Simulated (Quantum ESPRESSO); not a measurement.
## ScS in Quantum ESPRESSO: convergence with smearing width

Input of the first run (smearing width 0.5 eV); the others differ in this setting and in those tied to it:

pw.in

```
&CONTROL
  calculation = 'scf'
  prefix = 'pwscf'
  outdir = './tmp'
  pseudo_dir = './pseudo'
  tprnfor = .true.
  tstress = .true.
  disk_io = 'nowf'
/
&SYSTEM
  ibrav = 0
  nat = 2
  ntyp = 2
  ecutwfc = 78
  nbnd = 15
  occupations = 'smearing'
  smearing = 'mv'
  degauss = 0.03674932
/
&ELECTRONS
  conv_thr = 4d-10
  electron_maxstep = 120
  mixing_beta = 0.5
/
ATOMIC_SPECIES
Sc    44.9559 Sc.upf
S     32.0600 S.upf
CELL_PARAMETERS angstrom
   0.0000000000    2.5830000000    2.5830000000
   2.5830000000    0.0000000000    2.5830000000
   2.5830000000    2.5830000000    0.0000000000
ATOMIC_POSITIONS crystal
Sc     0.5000000000    0.5000000000    0.5000000000
S      0.0000000000    0.0000000000    0.0000000000
K_POINTS automatic
9 9 9 0 0 0
```

Potentials or basis: PseudoDojo 0.4.1 SR PBEsol standard.

Run with:

```sh
$ OMP_NUM_THREADS=1 pw.x -in pw.in > pw.out
```

Hardware: 1 thread of Intel(R) Xeon(R) Platinum 8559C (Emerald Rapids), on a shared host.

**Question.** The values tried are 0.5 eV, 0.3 eV, 0.2 eV, 0.136 eV, 0.1 eV, 0.05 eV, 0.025 eV, 0.01 eV, loosest first. From which on does the pressure stay within 0.1 GPa of the tightest run that finished?

**Answer.** From 0.3 eV on.

```
smearing width  energy less the tightest run, at zero smearing (meV/atom)  pressure (GPa)  SCF cycles  CPU time (s)  peak memory (GiB)
        0.5 eV                                                      -2.71           -1.17          10            15               0.07
        0.3 eV                                                      -0.61           -1.29           9            14               0.07
        0.2 eV                                                      -0.57           -1.29           9            14               0.07
      0.136 eV                                                      -0.31           -1.30           9            14               0.07
        0.1 eV                                                      -0.11           -1.31           9            14               0.07
       0.05 eV                                                      -0.11           -1.32           9            14               0.07
      0.025 eV                                                       0.00           -1.34           9            14               0.07
       0.01 eV                                                       0.00           -1.34           7            11               0.07
```

Against the tightest run, the energy stays within 1 meV/atom from 0.3 eV on. Narrower smearing needs a denser k mesh, so at a fixed mesh the narrowest width isn't the most accurate. The tightest run that finished is the yardstick and may itself not be fully converged.

Quantum ESPRESSO was version 7.5.
